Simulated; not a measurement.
SiRu:

```
Ru Si
1.0
     2.91612    0.00000    0.00000
     0.00000    2.91612    0.00000
     0.00000    0.00000    2.91612
Ru Si
1 1
Direct
  0.00000 0.00000 0.00000
  0.50000 0.50000 0.50000
```

The cell comes from a database or a generator and needn't be the stable form of this composition.

Base run:

- Program: an electronic-structure code
- Functional: LDA
- Potentials or basis: all-electron LAPW, scalar-relativistic
- Cutoff: 250 eV (chosen from the basis error)
- Basis error allowed: 0.001 eV/atom
- k mesh: 9 × 9 × 9
- Occupations: fermi-dirac, width 0.05 eV
- Spin: no spin polarisation

Its results: pressure -6.1 GPa.

Problem. The run is repeated on the same cell with these changes: functional from LDA to PBEsol. What comes out?

Solution. Pressure -1.4 GPa.

PBEsol binds less tightly than LDA, so the same cell stands under more pressure.

Wall time of the runs with 2 atoms in the input: LDA band structure, 21 s; PBEsol band structure, 24 s. They ran on one thread of Intel Xeon at 2.5 GHz (Skylake/Cascade Lake). This isn't a like-for-like benchmark. The hosts were shared, and the program was a development build.
